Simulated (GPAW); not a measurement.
A run of GPAW 26.7.0 is set up as follows.

run.py

```python
from ase import Atoms
from ase.calculators.mixing import SumCalculator
from ase.filters import FrechetCellFilter
from ase.io import write
from ase.optimize import BFGS
from dftd4.ase import DFTD4
from gpaw import GPAW, PW, setup_paths

setup_paths.insert(0, '.')

atoms = Atoms(['Zn', 'Zn', 'S', 'S'],
              cell=[[3.811, 0.0, 0.0],
                    [-1.9055, 3.3004228138, 0.0],
                    [0.0, 0.0, 6.234]],
              scaled_positions=[[0.6666666667, 0.3333333333, 0.5],
                                [0.3333333333, 0.6666666667, 0.0],
                                [0.6666666667, 0.3333333333, 0.885],
                                [0.3333333333, 0.6666666667, 0.385]],
              pbc=True)

calc = GPAW(mode=PW(600),
            xc='PBEsol',
            kpts={'size': (6, 6, 3), 'gamma': True},
            occupations={'name': 'fermi-dirac', 'width': 0.05},
            nbands=31,
            convergence={'density': 1e-05, 'forces': 0.0001},
            maxiter=150,
            txt='gpaw.txt')
atoms.calc = SumCalculator([calc, DFTD4(method='pbesol')])
opt = BFGS(FrechetCellFilter(atoms), trajectory='relax.traj', logfile='-')
done = opt.run(fmax=0.02, steps=60)
calc.write('gs.gpw')
write('result.traj', atoms)
print('Converged:', done)
print('Cell:', atoms.cell.cellpar().round(4))
print('Volume:', round(atoms.get_volume(), 4))
print(atoms.get_scaled_positions().round(5))
```

Potentials or basis: PAW data sets generated in the run's folder for this functional, pw.

Run with:

```bash
$ gpaw-setup -f PBEsol S Zn
$ OMP_NUM_THREADS=1 python run.py
```

(1) Estimate the relaxed cell.

(2) Predict the band gap on the k mesh.

Results:

(1) a = 3.759 Å, b = 3.759 Å, c = 6.172 Å, α = 90.00°, β = 90.00°, γ = 120.00°.

(2) 2.23 eV, direct.

Caveat: the real-space grid changes only in steps as the cell moves.

Time and hardware: the PBEsol+D4 cell relaxation behind this (4 atoms in its input) took 18 min on one thread of Intel Xeon at 2.5 GHz (Skylake/Cascade Lake). The host was shared, so the time is rough.
